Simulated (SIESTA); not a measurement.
Cd2TeSe under changes of volume

One of the cells (32.025 Å³/atom); the others are scaled copies at fixed shape and fractional positions:

```
Te Cd Se
1.0
     4.49985    0.00000    0.00000
     0.00000    4.49985    0.00000
     0.00000    0.00000    6.32643
Te Cd Se
1 2 1
Direct
  0.00000 0.00000 0.50000
  0.00000 0.50000 0.23232
  0.50000 0.00000 0.76768
  0.50000 0.50000 0.00000
```

The cell comes from a database or a generator and needn't be the stable form of this composition.

```yaml
Program: SIESTA 5.4.2
Functional: PBEsol
Potentials_or_basis: PseudoDojo 0.4 standard (PBEsol files)
Basis: DZP (energy shift 0.003 Ry; two zetas on semicore shells)
Grid_cutoff: 800 Ry
Energy_shift: 0.003 Ry
k_mesh: 6 × 6 × 4
Occupations: fermi-dirac, width 0.05 eV
Spin: no spin polarisation
```

```csv
volume (Å³/atom),energy over the lowest point (meV/atom),pressure (GPa),gap on the mesh (eV),largest force (eV/Å)
30.104,4.10,1.6,0.72,0.056
30.744,0.00,0.5,0.66,0.063
31.385,0.06,-0.5,0.60,0.070
32.025,?,?,?,?
32.666,11.16,-2.2,0.49,0.093
33.306,21.27,-2.9,0.44,0.093
33.947,33.94,-3.5,0.39,0.099
```

Question: What does the run at 32.025 Å³/atom give?

Answer: Energy over the lowest point 3.91 meV/atom; pressure -1.4 GPa; gap on the mesh 0.55 eV; largest force 0.084 eV/Å.

Worked out: A Birch-Murnaghan fit of order 3 (a polynomial in V^(-2/3)) to the other rows has its minimum at 31.04 Å³/atom with B0 = V·E''(V) = 49 GPa and B' = 5.1 at fixed shape and positions, which overstates the stiffness. It gives 3.96 meV/atom at 32.025 Å³/atom, against the run's 3.91, and -dE/dV = -1.4 GPa, against -1.4. A straight line through the other rows of the gap, of slope -2.75 eV per unit of ln V (its deformation potential), gives 0.55 eV, against the run's 0.55.

Energies are extrapolated to zero smearing.

Caveats: spin-orbit coupling is left out, which moves the levels of the heavy elements; the basis of atomic orbitals isn't converged, which shifts pressures, moduli and gaps.

A mesh can miss the band edges.

Time and hardware: 7 timed runs behind this (PBEsol single point; inputs of 4 atoms) took 69 to 75 s of wall time each (median 72 s), on one thread of Arm Neoverse V1. Launch command of the longest: `siesta Cd2TeSe.fdf > Cd2TeSe.out 2>&1`. The hosts were shared, so the times are rough.
